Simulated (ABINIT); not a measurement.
Runs of ABINIT 10.8.3 (patched build) on PtSeS. It takes space group P3m1 (No. 156, trigonal). Conventional cell: a = 3.682 Å, b = 3.682 Å, c = 5.426 Å, α = 90.00°, β = 90.00°, γ = 120.00°. Around Pt (site symmetry 3m) lie 3 S at 2.44 Å and 3 Se at 2.51 Å. Se (site symmetry 3m) is surrounded by 3 Pt at 2.51 Å. S (site symmetry 3m) is surrounded by 3 Pt at 2.44 Å. The cell comes from a database or a generator and needn't be the stable form of this composition.

| task | level | potentials or basis | cutoff (eV) | fine-grid cutoff | gap on the mesh (eV) | pressure (GPa) | largest force (eV/Å) |
| --- | --- | --- | --- | --- | --- | --- | --- |
| band structure | LDA | JTH PAW LDA v2.0 | 544 | 1088.46 eV | 0.44 | -7.2 | (c) |
| single point | PBE | JTH PAW PBE v2.0 | 544 | 1088.46 eV | 0.50 | (a) | 0.12 |
| band structure | PBEsol | JTH PAW PBE v2.0 | 544 | 1088.46 eV | (d) | -4.5 | 0.41 |
| band structure | r2SCAN | JTH PAW PBE v2.0 | 653 | 1251.72 eV | 0.63 | (b) | 0.30 |

Alike in all rows: no spin polarisation; cell as given; k mesh 8 × 8 × 5; smearing fermi-dirac 0.05 eV.

Q: Estimate the missing entries.

A: (a) -0.2; (b) -2.6; (c) 0.59; (d) 0.46.

Caveats: spin-orbit coupling is left out, which moves the levels of the heavy elements; the mesh misses the band edges, which the band path finds closer together (some runs); this functional lacks dispersion, which binds the layers, so the pressure and a relaxed spacing across them are unreliable (some runs); the PAW data sets were made with another functional, which shifts forces and pressure a little (some runs); an odd mesh through Γ misses points on the zone boundary, where band edges often lie (some runs).

A k mesh can miss the band edges, and the runs leave out spin-orbit coupling on Pt, Se.

Wall time of the runs with 3 atoms in the input: PBE single point, 76 s; LDA band structure, 2.1 min; PBEsol band structure, 2.3 min; r2SCAN band structure, 7.6 min. They ran on one thread of AMD EPYC 7R43 (Zen 3). Launch command: `abinit run.abi > log 2>&1`. Each time covers all that its run computed. The hosts were shared with other jobs, which can slow a run.
